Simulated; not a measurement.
The system is TiH2.

```
CELL_PARAMETERS angstrom
-1.59650 1.59650 2.13350
1.59650 -1.59650 2.13350
1.59650 1.59650 -2.13350
ATOMIC_POSITIONS crystal
Ti 0.99376 0.00335 0.00528
H 0.25233 0.74645 0.50824
H 0.74285 0.24901 0.48626
```

The cell isn't the ideal one: atoms moved at random, drawn with an rms of 0.05 Å.

| Item | Value |
| --- | --- |
| Program | unnamed code |
| Task | relaxation of cell and atoms |
| Functional | BLYP |
| Dispersion | D3(BJ) |
| Potentials or basis | JTH PAW |
| Cutoff | 1230 eV (not typed: the program's choice for these potentials) |
| k mesh | 8 × 8 × 9 |
| Occupations | fermi-dirac, width 0.15 eV |
| Spin | non-collinear spin, random start |
| Starting moments | [[-0.383, -0.336, -0.297], [0.0, -0.0, 0.0], [0.0, 0.0, -0.0]] μB |

At the start: volume 7.25 Å³/atom.

Q: Where does the relaxation end?

A: It ends after 6 steps and the volume is 6.77 Å³/atom (-6.6 %); space group Fm-3m (No. 225, to 0.05 Å); moment 0.00 μB per cell.

Step by step:
| step | energy change (eV) | largest force (eV/Å) | volume (Å³) |
| --- | --- | --- | --- |
| 1 | 0.0000 | 0.2783 | 21.75 |
| 2 | -0.0491 | 0.1303 | 19.73 |
| 3 | -0.0599 | 0.0011 | 20.30 |
| 4 | -0.0605 | 0.0004 | 20.31 |
| 5 | -0.0605 | 0.0002 | 20.31 |
| 6 | -0.0602 | 0.0002 | 20.31 |

Final structure:
```
Ti H
1.0
    -1.53130    1.53149    2.16871
     1.53141   -1.53151    2.16882
     1.52881    1.52903   -2.16873
Ti H
1 2
Direct
  0.99632 0.99960 0.99993
  0.24633 0.74962 0.49992
  0.74630 0.24959 0.49993
```

Caveat: the plane-wave basis is chosen anew once the cell has moved, so the energies of steps on either side of that aren't comparable; the starting moments weren't kept.

Run time: the BLYP+D3(BJ) cell relaxation behind this (3 atoms in its input) needed 6.9 min (wall time) on 2 threads of Arm Neoverse V1, with a peak memory of 1.5 GiB. The command was `dft run input.yaml --threads 2 --pin off --max-ram 5120MiB --backend cpu --events-out ev --progress --plain --runs-dir out`. The host was shared, so the time is rough. The program was a development build.
